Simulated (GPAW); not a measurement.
Write an ASE script for GPAW 26.7.0 that does the following.

```
Task                : equation of state
Functional          : PBE
Potentials or basis : PAW data sets generated in the run's folder for this functional
Cutoff              : 600 eV
Basis               : pw
k mesh              : 6 × 6 × 6
Occupations         : fermi-dirac, width 0.05 eV
Spin                : no spin polarisation
Maxiter             : 150
Eos scales          : [0.94, 0.96, 0.98, 1.0, 1.02, 1.04, 1.06]
```

CuI (Marshite):

```
I Cu
1.0
     0.00000    3.03150    3.03150
     3.03150    0.00000    3.03150
     3.03150    3.03150    0.00000
I Cu
1 1
Direct
  0.00000 0.00000 0.00000
  0.75000 0.75000 0.75000
```

The input as run:

run.py

```python
from ase import Atoms
from ase.eos import EquationOfState
from ase.io import Trajectory
from ase.units import GPa
from gpaw import GPAW, PW, setup_paths

setup_paths.insert(0, '.')

atoms = Atoms(['I', 'Cu'],
              cell=[[0.0, 3.0315, 3.0315],
                    [3.0315, 0.0, 3.0315],
                    [3.0315, 3.0315, 0.0]],
              scaled_positions=[[0.0, 0.0, 0.0],
                                [0.75, 0.75, 0.75]],
              pbc=True)

traj = Trajectory('eos.traj', 'w')
volumes, energies = [], []
for x in [0.94, 0.96, 0.98, 1.0, 1.02, 1.04, 1.06]:
    a = atoms.copy()
    a.set_cell(atoms.cell * x**(1 / 3), scale_atoms=True)
    calc = GPAW(mode=PW(600),
                xc='PBE',
                kpts={'size': (6, 6, 6), 'gamma': True},
                occupations={'name': 'fermi-dirac', 'width': 0.05},
                nbands=19,
                convergence={'density': 1e-05, 'energy': 1e-05},
                maxiter=150,
                txt=f'eos-{x:.2f}.txt')
    a.calc = calc
    energies.append(a.get_potential_energy(force_consistent=True))
    volumes.append(a.get_volume())
    p = -a.get_stress()[:3].mean() / GPa
    calc.write(f'eos-{x:.2f}.gpw')
    traj.write(a)
    print(f'{x:.2f} {volumes[-1]:10.4f} A^3 {energies[-1]:14.6f} eV {p:9.3f} GPa', flush=True)

v0, e0, B = EquationOfState(volumes, energies, eos='birchmurnaghan').fit()
print(f'V0 = {v0:.4f} A^3, E0 = {e0:.6f} eV, B0 = {B / GPa:.2f} GPa')
```

Potentials or basis: PAW data sets generated in the run's folder for this functional, pw.

Launch:

```console
$ gpaw-setup -f PBE Cu I
$ OMP_NUM_THREADS=1 python run.py
```

Results of the run:

The equilibrium volume is 28.53 Å³/atom and the bulk modulus is 38 GPa. The pressure derivative of the bulk modulus is 5.2.

Caveat: with these Cu and Au data sets, volumes or pressures lay over 1.5 % or 2 GPa off other programs in two to four cells of ten; the run has no spin polarisation.

It took 62 s on 1 thread of Intel(R) Xeon(R) CPU @ 2.80GHz (Skylake/Cascade Lake), with other jobs on the host, peak memory 0.21 GiB.
